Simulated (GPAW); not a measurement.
Crystal: CoO.

```
CELL_PARAMETERS angstrom
0.00000 2.13150 2.13150
2.13150 0.00000 2.13150
2.13150 2.13150 0.00000
ATOMIC_POSITIONS crystal
Co 0.00000 0.00000 0.00000
O 0.50000 0.50000 0.50000
```

```yaml
Program: GPAW 26.7.0
Task: relaxation of cell and atoms
Functional: PBE
Dispersion: D4
Potentials_or_basis: GPAW PAW data sets (gpaw-data 1.2.1)
Cutoff: 800 eV
Basis: pw
k_mesh: 11 × 11 × 11
Occupations: fermi-dirac, width 0.05 eV
Spin: collinear spin, ferromagnetic start
Starting_moments: "[2.0, 0.0] μB"
```

At the start: pressure -4.5 GPa; volume 9.68 Å³/atom.

**Question.** Where does the relaxation end?

**Answer.** Over 3 steps the energy falls by 3.1 meV/atom and the volume is 9.42 Å³/atom (-2.7 %); space group Fm-3m (No. 225, to 0.05 Å); moment 2.87 μB per cell.

Step by step:
```csv
step,energy change (eV),largest force (eV/Å),pressure (GPa),volume (Å³)
1,0.0000,0.0000,-4.54,19.37
2,-0.0026,0.0000,-3.58,19.25
3,-0.0063,0.0000,0.08,18.85
```

Final structure:
```cif
data_structure
_symmetry_space_group_name_H-M 'P 1'
_symmetry_Int_Tables_number 1
_cell_length_a 2.9872
_cell_length_b 2.9872
_cell_length_c 2.9872
_cell_angle_alpha 59.998
_cell_angle_beta 59.998
_cell_angle_gamma 59.998
_cell_volume 18.85
loop_
_atom_site_label
_atom_site_type_symbol
_atom_site_fract_x
_atom_site_fract_y
_atom_site_fract_z
_atom_site_occupancy
Co1 Co 0.00000 0.00000 0.00000 1
O1 O 0.50000 0.50000 0.50000 1
```

Caveat: each step starts from the last one's moments, so a moment once lost doesn't come back; the real-space grid changes only in steps as the cell moves; a cell with one magnetic atom can't hold antiferromagnetic order, which such compounds often take; pairwise dispersion overbinds metals, which lowers pressure and volume.

Timing: the PBE+D4 cell relaxation behind this (2 atoms in its input) needed 86 s of wall time on one thread of AMD EPYC 9R45 (Zen 5). The host was shared, so the time is rough.
